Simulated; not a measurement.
**ZrO2: a ladder of calculations**

Cell of run 1: a structure deposited in the COD, atoms as given.

Space group P2_1/c (No. 14); a = 5.1450, b = 5.2075, c = 5.3107 Å, β = 99.23°.

| site | Wyckoff | site symmetry | x | y | z |
| --- | --- | --- | --- | --- | --- |
| Zr | 4e | 1 | 0.2758 | 0.0411 | 0.2082 |
| O5 | 4e | 1 | 0.0703 | 0.3359 | 0.3406 |
| O9 | 4e | 1 | 0.4423 | 0.7549 | 0.4789 |

One atom of each set is listed.

Relaxed positions (PBE, cell held):

Zr (0.2767, 0.0421, 0.2096)
O5 (0.0712, 0.3377, 0.3399)
O9 (0.4479, 0.7578, 0.4795)

All runs are DFT with the program (plane waves and PAW, scalar-relativistic unless spin–orbit coupling is named, Γ-centred meshes, Fermi–Dirac smearing where given) in this cell.

Run 1: PBE, gradients read without the response of the cores, atoms as given; 420 eV, 4×4×4 k-points, smearing 0.02 eV.
Run 2: PBE, gradients read without the response of the cores, atoms relaxed; 420 eV, 4×4×4 k-points, smearing 0.02 eV.
Run 3: r2SCAN, gradients read without the response of the cores, at the relaxed atoms; 500 eV, 4×4×4 k-points, smearing 0.02 eV.

**Question.** What does each run give, and what moves the gradients most?

**Answer.** 

| run | Zr V_zz (η) | O5 V_zz (η) | O9 V_zz (η) |
| --- | --- | --- | --- |
| 1 | 5.07 (0.41) | 1.14 (0.84) | 1.06 (0.94) |
| 2 | 5.52 (0.12) | 1.11 (0.81) | 1.13 (0.81) |
| 3 | 5.54 (0.12) | 1.08 (0.87) | 1.17 (0.83) |

V_zz in 10²¹ V/m². Against run 1, the gradient tensors on these sites move by at most 1.28 in run 2 (Zr), 1.25 in run 3 (Zr). Taken one at a time, the positions of the atoms (as given or relaxed) move the tensors on these sites by up to 1.28 (largest principal value of the change, on Zr), the functional (r2SCAN with its higher cutoff) by 0.09 (O9).

Without spin–orbit coupling (the program notes it for Zr) the gradients can shift by some per cent, and by up to a factor of two, as the program warns. In run 1 the atoms aren't at the calculated equilibrium (largest force 0.35 eV/Å).

Cost: 3 timed runs behind this (inputs of 12 atoms) took 14 to 46 s of wall time each, on one thread of Intel Xeon Platinum 8488C (Sapphire Rapids). Launch command: `dft run input.yaml --threads 1 --pin off --max-ram 3072MiB --backend cpu --events-out ev --progress --plain --runs-dir out`. The hosts were shared, and the program was a development build.
